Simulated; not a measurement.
## HfSeS (P3m1) at 2 levels of theory

One geometry, relaxed with PBE; plane waves with PAW potentials, scalar-relativistic. No spin polarisation. Gaps are the least over mesh and band path; pressure is positive in compression.

```
Hf Se S
1.0
     3.71003    0.00000    0.00000
    -1.85501    3.21298    0.00000
     0.00000    0.00000    6.87969
Hf Se S
1 1 1
Direct
  0.66667 0.33333 0.98852
  0.00000 0.00000 0.22523
  0.33333 0.66667 0.78625
```

| level | cutoff (eV) | k mesh | gap (eV) | pressure (GPa) |
| --- | --- | --- | --- | --- |
| PBE | 420 | 12×12×4 | 0.77 | 0.0 |

Question: What comes out on the same cell with r2SCAN?

Answer:
```json
{"level": "r2SCAN", "cutoff (eV)": "500", "k mesh": "12×12×4", "gap (eV)": "1.10", "pressure (GPa)": "-1.0"}
```

Spin-orbit coupling matters for the bands of heavy elements and is left out. The cell holds layers, chains or molecules and no dispersion correction was added, so their binding is poorly described.

It was relaxed from a Materials Project cell.

Wall times with 3 atoms in the input, where recorded: PBE cell relaxation, 18 s; PBE single point, 50 s; r2SCAN single point, 76 s. They ran on one thread of Intel Xeon Platinum 8488C (Sapphire Rapids). Each time covers all that its run computed. The hosts were shared with other jobs. The program was a development build.
